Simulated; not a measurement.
# CuI (Marshite) (P1) in the unnamed code: convergence with wavefunction cutoff

Aim: find how far wavefunction cutoff must go before the results for CuI (Marshite) settle, at PBE. This setting moves, with any that are tied to it; all else stays.

All numbers are computed with the unnamed code; they aren't measurements. Logs are shortened: lines on timing, memory, paths and dates and some standing lists are left out, and cuts for length are marked.

### Step 1. The cell of the first run

The typed cell holds 2 atoms: a = 4.287 Å, b = 4.287 Å, c = 4.287 Å, α = 60.00°, β = 60.00°, γ = 60.00°.

The cell isn't the ideal one: atoms moved at random, drawn with an rms of 0.05 Å.

### Step 2. With wavefunction cutoff 400 eV

Input file input.yaml:

```yaml
crystal:
  lattice:
    - [0.0, 3.0315, 3.0315]
    - [3.0315, 0.0, 3.0315]
    - [3.0315, 3.0315, 0.0]
  atoms:
    - { symbol: I, position: [-0.004682, 0.006871, 0.003675] }
    - { symbol: Cu, position: [0.762006, 0.761278, 0.737676] }
hamiltonian:
  xc: pbe
  pseudopotentials: { kind: paw, source: jth }
kpoints:
  mp_grid: { grid: [6, 6, 6] }
scf:
  occupations: { method: fermi_dirac, width: 0.05 }
output:
  forces: true
  stress: true
  eigenvalues: true
basis:
  ecutwfc: "400 eV"
```

Potentials or basis: JTH PAW.

Command:

```sh
$ dft run input.yaml --threads 2 --pin off --max-ram 5632MiB --backend cpu --events-out ev --progress --plain --runs-dir out
```

The program printed:

```text
Warning: basis.ecutwfc = 400 eV is below the records' recommended 1350 eV, and the density's cutoff is lower with it unless basis.ecutrho_ratio is high enough to keep the records' density cutoff: compare with a run at a higher cutoff
Warning: the checks of this I dataset prove no rule for summing its radial tables, as where they were carried onto another mesh than they were made on, and Gregory's rule is taken, under which a leading mesh point left out moves its sums only by what lay on the interval it spanned. That does not make them correct, and they differ from Quantum ESPRESSO's on this file; a re-export a fraction of a mesh step off can move them. hamiltonian.pseudopotentials.radial_quadrature: simpson_from_first_knot sums it by `pw.x`'s rule; on a PAW file no value gives `pw.x`'s numbers. What more to know: hamiltonian.pseudopotentials.radial_quadrature, in the input reference
Warning: the checks of this Cu dataset prove no rule for summing its radial tables, as where they were carried onto another mesh than they were made on, and Gregory's rule is taken, under which a leading mesh point left out moves its sums only by what lay on the interval it spanned. That does not make them correct, and they differ from Quantum ESPRESSO's on this file; a re-export a fraction of a mesh step off can move them. hamiltonian.pseudopotentials.radial_quadrature: simpson_from_first_knot sums it by `pw.x`'s rule; on a PAW file no value gives `pw.x`'s numbers. What more to know: hamiltonian.pseudopotentials.radial_quadrature, in the input reference
Warning: RAYON_NUM_THREADS=2 ignored (pool sized by the plan → 2); use --threads N
Engine: dft, x86_64-unknown-linux-gnu
Pseudopotentials: kind: paw
Pseudopotential: I, paw, valence charge 7, recommended cutoff 480 eV (normal), I.paw
Pseudopotential: Cu, paw, valence charge 19, recommended cutoff 1350 eV (normal), Cu.paw
Functional definition: PBE
  parameter kappa = 0.804
  parameter beta = 0.06672455060314922
  exchange = pbe_x(kappa = kappa, mu = beta*pi^2/3)
  correlation = pbe_c(beta = beta)
Crystal: 2 atoms, lattice volume = 55.719 Å³
Basis set: ecut = 400 eV, 965 PW (Γ), exchange–correlation on 60×60×60 points (8 copies of the dense FFT grid, shifted against one another)
Bands: 17, of which v1, the nominal top of the filled ones, is band 13 counted from 1 (12 counted from 0)
Symmetry: 1 space group operations
Space group: P1 (ITA 1), of the structure as read, at distance tolerance 3.8e-5 Å
k-points: 112 of 216 (time reversal used)
Non-local potential: I, projectors of the file, l = 0: 2, l = 1: 2
Non-local potential: Cu, projectors of the file, l = 0: 2, l = 1: 2, l = 2: 2
PAW form: soft (Blöchl's): semilocal exchange-correlation on the pseudo side does not see the compensation charge
PAW one-centre angular grid: I, 110 points (default); XC on 64 Gauss nodes
PAW one-centre angular grid: Cu, 590 points (default); XC on 64 Gauss nodes
Initial density: superposition of atomic densities (chi_scale 0.1, normalization cell, long waves kept (reshape's long-wave potential 0.00 eV rms))
Initial wavefunctions: pseudopotential atomic-orbital guess
Functional: x = pbe(κ = 0.804, μ = 0.2195149727645171), c = pbe(β = 0.06672455060314922)
SCF iter   1: F=—  HF=-11779.860042 eV  |F-HF|=—  |Δ(HF+E_count)|=         —  Δρ=2.57e-2  dr2=6.15e-1  ethr=3.10e-3  ⟨swp⟩=8.0  Hψ=12088  notcnv=0
preconditioner: auto → none  [insulator: Δε(μ)=1.343 eV  Ē_g=9.331 eV  σ=0.050 eV  W_gap=1.00  n_scr=14 (ndim 8)  ℏωp=21.1 eV  f_vac=0.060  D(μ)=0.00/eV (n_scr^D=0)  ε∞_Penn≈6.1]
SCF iter   2: F=—  HF=-11779.856465 eV  |F-HF|=—  |Δ(HF+E_count)|=   3.58e-3  Δρ=3.54e-2  dr2=6.11e-1  ethr=2.37e-3  ⟨swp⟩=3.8  Hψ=4874  notcnv=0
SCF iter   3: F=—  HF=-11779.690441 eV  |F-HF|=—  |Δ(HF+E_count)|=   1.66e-1  Δρ=8.76e-3  dr2=5.25e-2  ethr=2.35e-3  ⟨swp⟩=2.2  Hψ=3838  notcnv=0
SCF iter   4: F=—  HF=-11779.679377 eV  |F-HF|=—  |Δ(HF+E_count)|=   1.11e-2  Δρ=2.34e-3  dr2=2.63e-3  ethr=2.02e-4  ⟨swp⟩=2.2  Hψ=3276  notcnv=0
SCF iter   5: F=—  HF=-11779.679632 eV  |F-HF|=—  |Δ(HF+E_count)|=   2.55e-4  Δρ=3.53e-4  dr2=3.74e-5  ethr=1.01e-5  ⟨swp⟩=2.7  Hψ=2928  notcnv=0
SCF iter   6: F=—  HF=-11779.679658 eV  |F-HF|=—  |Δ(HF+E_count)|=   2.54e-5  Δρ=4.54e-5  dr2=2.24e-6  ethr=1.44e-7  ⟨swp⟩=2.0  Hψ=2852  notcnv=0
SCF iter   7: F=—  HF=-11779.679658 eV  |F-HF|=—  |Δ(HF+E_count)|=   9.98e-8  Δρ=1.21e-5  dr2=1.05e-7  ethr=8.62e-9  ⟨swp⟩=2.9  Hψ=2999  notcnv=0
SCF iter   8: F=-11779.679658 eV  HF=-11779.679658 eV  |F-HF|=3.85e-9  |Δ(HF+E_count)|=   5.81e-8  Δρ=2.71e-6  dr2=7.94e-9  ethr=3.85e-10  ⟨swp⟩=6.2  Hψ=9444  notcnv=0
SCF 1 converged in 8 iterations: F = -11779.679658 eV  dr2 = 7.94e-9
SCF converged after 8 iterations
Free energy (F): -11779.679658 eV
Harris-Foulkes:  -11779.679658 eV  (|F-HF|=3.85e-9)
Internal energy: -11779.679657 eV  (E = F + TS)
E sigma→0 (E₀):  -11779.679658 eV
Entropy (-TS):   -0.000000 eV (-0.000 meV/atom)
Fermi energy:    7.950297 eV
--- Per-component energies (eV) ---
  E_band       = -512.200768
  E_kinetic    = 393.870119
  E_local      = -4565.783371  (includes V_loc(G=0)·N_el)
  E_nonlocal   = -1217.665194
  E_hartree    = 2050.854889
  E_xc         = -188.879088
  E_vxc        = -197.427948  (∫ρ·V_xc dr)
  E_paw        = -5766.889071  (= ΣΔE_a)
  E_vpaw       = 973.096674  (= ΣTr[D̂ρ^β])
  E_aug_tail   = 0.000346  (compensation charges beyond the density's cutoff)
  E_ewald      = -2485.188287
  E_smearing   = -0.000000  (= −TS)
  E_closure    = -0.000000  (closes the sum)
  Σ components = -11779.679658   (vs F -11779.679658, Δ=0.00e0)
--- Forces (eV/Å), atoms counted from 1 ---
  atom   1  I     -0.09400093    -0.02361391     0.17004428
  atom   2  Cu     0.09403326     0.02362329    -0.17009354
  max |Σ_I F_I| component: 4.93e-5 eV/Å
--- Stress (GPa, compression-positive) ---
        0.898110       0.684208      -0.080986
        0.684208       0.914764      -0.375903
       -0.080986      -0.375903       0.860757
  P = ⅓ Tr σ = 0.8912 GPa (8.912 kbar)
--- Band table (eV; the first three rows and the last of 112) ---
  k-point 0: bands = ["-104.1234", "-61.5307", "-61.5188", "-61.5089", "-6.7053", "3.5982", "3.6932", "3.8017", "5.5278", "5.5319", "7.3231", "7.3689", "7.3889", "8.4728", "12.2398", "12.2452", "12.2779"]
  k-point 1: bands = ["-104.1237", "-61.5314", "-61.5192", "-61.5092", "-6.5787", "3.0979", "3.7104", "3.8086", "5.5172", "5.5183", "6.5047", "7.1376", "7.1506", "9.4200", "12.2799", "12.5964", "12.6610"]
  k-point 2: bands = ["-104.1240", "-61.5319", "-61.5195", "-61.5096", "-6.3006", "2.1243", "3.7494", "3.8194", "5.5201", "5.5322", "5.8029", "6.7567", "6.7954", "9.6310", "12.8284", "12.9997", "13.8200"]
  k-point 111: bands = ["-104.1240", "-61.5316", "-61.5198", "-61.5097", "-6.1524", "1.7082", "3.6981", "3.7824", "5.5410", "5.5768", "5.6091", "6.5947", "6.6838", "9.5026", "12.6636", "12.9599", "14.8382"]
```

Run time: 14 s. Hardware: 2 threads of Intel Xeon at 2.50GHz (Skylake/Cascade Lake), shared host; peak memory 0.38 GiB.

Results:

```yaml
Free_energy: -11779.6797 eV
Pressure: 0.9 GPa
Largest_force: 0.196 eV/Å
Band_gap_on_the_k_mesh: 1.08 eV, direct
```

### Step 3. With wavefunction cutoff 500 eV

Changes to input.yaml since step 2:

```diff
@@ -20,2 +20,2 @@
 basis:
-  ecutwfc: "400 eV"
+  ecutwfc: "500 eV"
```

Potentials or basis: JTH PAW.

Command:

```sh
$ dft run input.yaml --threads 2 --pin off --max-ram 5632MiB --backend cpu --events-out ev --progress --plain --runs-dir out
```

It took 18 s on 2 threads of Intel Xeon at 2.50GHz (Skylake/Cascade Lake), shared host; peak memory 0.42 GiB.

Results:

```
Free energy            : -11779.8457 eV
Pressure               : 0.9 GPa
Largest force          : 0.197 eV/Å
Band gap on the k mesh : 1.10 eV, direct
```

### Step 4. With wavefunction cutoff 600 eV

Changes to input.yaml since step 3:

```diff
@@ -20,2 +20,2 @@
 basis:
-  ecutwfc: "500 eV"
+  ecutwfc: "600 eV"
```

Command:

```sh
$ dft run input.yaml --threads 2 --pin off --max-ram 5632MiB --backend cpu --events-out ev --progress --plain --runs-dir out
```

Wall time 22 s (2 threads of Intel Xeon at 2.50GHz (Skylake/Cascade Lake), shared host); peak memory 0.48 GiB.

What came out:

| Quantity | Value |
| --- | --- |
| Free energy | -11779.9418 eV |
| Pressure | 0.9 GPa |
| Largest force | 0.198 eV/Å |
| Band gap on the k mesh | 1.10 eV, direct |

### Step 5. With wavefunction cutoff 700 eV

Changes to input.yaml since step 4:

```diff
@@ -20,2 +20,2 @@
 basis:
-  ecutwfc: "600 eV"
+  ecutwfc: "700 eV"
```

Command:

```sh
$ dft run input.yaml --threads 2 --pin off --max-ram 5632MiB --backend cpu --events-out ev --progress --plain --runs-dir out
```

Run time: 29 s. Hardware: 2 threads of Intel Xeon at 2.50GHz (Skylake/Cascade Lake), shared host; peak memory 0.53 GiB.

Results:

- Free energy: -11779.9521 eV
- Pressure: 0.9 GPa
- Largest force: 0.198 eV/Å
- Band gap on the k mesh: 1.10 eV, direct

### Step 6. With wavefunction cutoff 850 eV

Changes to input.yaml since step 5:

```diff
@@ -20,2 +20,2 @@
 basis:
-  ecutwfc: "700 eV"
+  ecutwfc: "850 eV"
```

Potentials or basis: JTH PAW.

Command:

```sh
$ dft run input.yaml --threads 2 --pin off --max-ram 5632MiB --backend cpu --events-out ev --progress --plain --runs-dir out
```

Run time: 35 s. Hardware: 2 threads of Intel Xeon at 2.50GHz (Skylake/Cascade Lake), shared host; peak memory 0.62 GiB.

It converged, with:

```yaml
Free_energy: -11779.9607 eV
Pressure: 0.9 GPa
Largest_force: 0.198 eV/Å
Band_gap_on_the_k_mesh: 1.10 eV, direct
```

### Step 7. With wavefunction cutoff 1000 eV

Changes to input.yaml since step 6:

```diff
@@ -20,2 +20,2 @@
 basis:
-  ecutwfc: "850 eV"
+  ecutwfc: "1000 eV"
```

Command:

```sh
$ dft run input.yaml --threads 2 --pin off --max-ram 5632MiB --backend cpu --events-out ev --progress --plain --runs-dir out
```

Run time: 38 s. Hardware: 2 threads of Intel Xeon at 2.50GHz (Skylake/Cascade Lake), shared host; peak memory 0.69 GiB.

Results (log left out):

| Quantity | Value |
| --- | --- |
| Free energy | -11779.9677 eV |
| Pressure | 0.9 GPa |
| Largest force | 0.198 eV/Å |
| Band gap on the k mesh | 1.10 eV, direct |

### Step 8. With wavefunction cutoff 1200 eV

Changes to input.yaml since step 7:

```diff
@@ -20,2 +20,2 @@
 basis:
-  ecutwfc: "1000 eV"
+  ecutwfc: "1200 eV"
```

Command:

```sh
$ dft run input.yaml --threads 2 --pin off --max-ram 5632MiB --backend cpu --events-out ev --progress --plain --runs-dir out
```

Wall time 51 s (2 threads of Intel Xeon at 2.50GHz (Skylake/Cascade Lake), shared host); peak memory 0.73 GiB.

Results (log left out):

| Quantity | Value |
| --- | --- |
| Free energy | -11779.9686 eV |
| Pressure | 0.9 GPa |
| Largest force | 0.198 eV/Å |
| Band gap on the k mesh | 1.10 eV, direct |

### Step 9. With wavefunction cutoff 1400 eV

Changes to input.yaml since step 8:

```diff
@@ -20,2 +20,2 @@
 basis:
-  ecutwfc: "1200 eV"
+  ecutwfc: "1400 eV"
```

Potentials or basis: JTH PAW.

Command:

```sh
$ dft run input.yaml --threads 2 --pin off --max-ram 5632MiB --backend cpu --events-out ev --progress --plain --runs-dir out
```

Wall time 66 s (2 threads of Intel Xeon at 2.50GHz (Skylake/Cascade Lake), shared host); peak memory 0.86 GiB.

It converged, with:

| Item | Value |
| --- | --- |
| Free energy | -11779.9699 eV |
| Pressure | 0.9 GPa |
| Largest force | 0.198 eV/Å |
| Band gap on the k mesh | 1.10 eV, direct |

### Step 10. With wavefunction cutoff 1700 eV

Changes to input.yaml since step 9:

```diff
@@ -20,2 +20,2 @@
 basis:
-  ecutwfc: "1400 eV"
+  ecutwfc: "1700 eV"
```

Command:

```sh
$ dft run input.yaml --threads 2 --pin off --max-ram 5632MiB --backend cpu --events-out ev --progress --plain --runs-dir out
```

Run time: 76 s. Hardware: 2 threads of Intel Xeon at 2.50GHz (Skylake/Cascade Lake), shared host; peak memory 1.1 GiB.

Results (log left out):

* Free energy: -11779.9703 eV
* Pressure: 0.9 GPa
* Largest force: 0.198 eV/Å
* Band gap on the k mesh: 1.10 eV, direct

### Step 11. Result

| wavefunction cutoff | energy less the tightest run, at zero smearing (meV/atom) | largest force (eV/Å) | gap on the mesh (eV) | SCF cycles | CPU time (s) | peak memory (GiB) |
| --- | --- | --- | --- | --- | --- | --- |
| 400 eV | 145.31 | 0.196 | 1.084 | 8 | 14 | 0.38 |
| 500 eV | 62.28 | 0.197 | 1.098 | 8 | 20 | 0.42 |
| 600 eV | 14.24 | 0.198 | 1.100 | 8 | 25 | 0.48 |
| 700 eV | 9.08 | 0.198 | 1.099 | 8 | 29 | 0.53 |
| 850 eV | 4.79 | 0.198 | 1.100 | 8 | 36 | 0.62 |
| 1000 eV | 1.30 | 0.198 | 1.100 | 8 | 45 | 0.69 |
| 1200 eV | 0.82 | 0.198 | 1.100 | 8 | 60 | 0.73 |
| 1400 eV | 0.19 | 0.198 | 1.100 | 8 | 80 | 0.86 |
| 1700 eV | 0.00 | 0.198 | 1.100 | 8 | 100 | 1.1 |

Against the tightest run, the energy stays within 1 meV/atom from 1200 eV on; the largest force stays within 0.005 eV/Å from 400 eV on; the gap on the mesh stays within 0.01 eV from 500 eV on. The tightest run that finished is the yardstick and may itself not be fully converged.

Caveats: spin-orbit coupling is left out, which moves the levels of the heavy elements.
